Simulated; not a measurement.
## Fitting the LDA energy curve of HfPbO3

```yaml
crystal:
  lattice:
    - [4.15548, 0.00000, 0.00000]
    - [0.00000, 4.15548, 0.00000]
    - [0.00000, 0.00000, 4.15548]
  atoms:
    - { symbol: Pb, position: [0.00000, 0.00000, 0.00000] }
    - { symbol: Hf, position: [0.50000, 0.50000, 0.50000] }
    - { symbol: O, position: [0.50000, 0.50000, 0.00000] }
    - { symbol: O, position: [0.50000, 0.00000, 0.50000] }
    - { symbol: O, position: [0.00000, 0.50000, 0.50000] }
```

The cell comes from a database or a generator and needn't be the stable form of this composition.

The cell was scaled at fixed shape and fractions and run with an electronic-structure code, all-electron LAPW, scalar-relativistic; LDA, k mesh 7 × 7 × 7 on the cell of 5 atoms, fermi-dirac occupations of 0.05 eV, no spin polarisation, no spin-orbit coupling. Energies are those that the program minimises, any entropy of the smearing included.

```csv
V (Å³/atom),energy over the lowest row (meV/atom)
13.4903,0.00
13.7773,0.14
14.0644,?
14.3514,19.91
14.6384,38.17
14.9254,61.24
15.2125,88.57
```

Q: Fit the third-order Birch-Murnaghan form, give V0, B0 and B′, and predict the energy left open.

A: With y = (V0/V)^(2/3), E = E0 + (9 V0 B0/16) [(y - 1)³ B′ + (y - 1)² (6 - 4y)]. Least squares through the rows shown give V0 = 13.6270 Å³/atom, E0 = -0.82 meV, B0 = 189.5 GPa (1 eV/Å³ = 160.218 GPa) and B′ = 4.42, with a largest miss of 0.02 meV. At V = 14.0644 the form with these constants gives 7.02 meV; the run gave 7.01 meV an atom.

Time and hardware: the LDA equation of state behind this (5 atoms in its input) needed 4.9 min on 4 threads of Intel Xeon at 2.5 GHz (Skylake/Cascade Lake). The host was shared, and the program was a development build.
